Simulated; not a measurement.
YNi5:

```
Y Ni
1.0
     4.88000    0.00000    0.00000
    -2.44000    4.22620    0.00000
     0.00000    0.00000    3.98000
Y Ni
1 5
Direct
  0.00000 0.00000 0.00000
  0.66667 0.33333 0.00000
  0.33333 0.66667 0.00000
  0.00000 0.50000 0.50000
  0.50000 0.50000 0.50000
  0.50000 0.00000 0.50000
```

```yaml
Program: an electronic-structure code
Task: single point
Functional: PBEsol
Potentials_or_basis: built-in PAW
Cutoff: "420 eV (not typed: the program's choice for these potentials)"
k_mesh: 6 × 6 × 7
Occupations: fermi-dirac, width 0.05 eV
Spin: collinear spin, ferromagnetic start
Starting_moments: "[0.0, 1.0, 1.0, 1.0, 1.0, 1.0] μB"
```

On this cell: pressure -7.4 GPa; largest force under 0.003 eV/Å; net moment 1.61 μB per cell; site moments Y -0.04; Ni +0.30, +0.40 μB; band gap on the k mesh none (metal or under the smearing width).

The same run follows on a disturbed copy (atoms moved at random, drawn with an rms of 0.05 Å):

```
CELL_PARAMETERS angstrom
4.88000 0.00000 0.00000
-2.44000 4.22620 0.00000
0.00000 0.00000 3.98000
ATOMIC_POSITIONS crystal
Y 0.99607 0.99685 0.99964
Ni 0.67018 0.32719 0.00549
Ni 0.33259 0.66705 0.99618
Ni 0.02133 0.50959 0.50159
Ni 0.50705 0.50075 0.49999
Ni 0.50502 0.00239 0.50680
```

Question: What changes?

Answer: The energy (extrapolated to zero smearing) moves by +6.9 meV/atom; pressure -7.1 GPa; largest force 0.804 eV/Å; net moment 1.62 μB per cell; site moments Y -0.04; Ni +0.30, +0.31, +0.40 μB; band gap on the k mesh none (metal or under the smearing width).

Forces in eV/Å, atoms in the order of the input:
```
Y    0.197  0.043  0.031
Ni  -0.023  0.170 -0.110
Ni   0.172  0.038  0.310
Ni  -0.680 -0.425 -0.064
Ni   0.170  0.042  0.033
Ni   0.165  0.133 -0.200
```

Stress tensor (GPa, compression positive):
```
-6.41 -0.08  0.05
-0.08 -6.64  0.03
 0.05  0.03 -8.27
```

Caveats: the PAW data sets come from PBE, with cores solved anew for the run's functional, which leaves a small shift of forces and pressure.

Time and hardware: of two timed runs behind this (PBEsol single point; inputs of 6 atoms), the shorter needed 23 s of wall time and the longer 2.7 min, on one thread of Intel Xeon at 2.3 GHz. Launch command: `dft run input.yaml --threads 1 --pin off --max-ram 3584MiB --backend cpu --events-out ev --progress --plain --runs-dir out`. The hosts were shared, and the program was a development build.
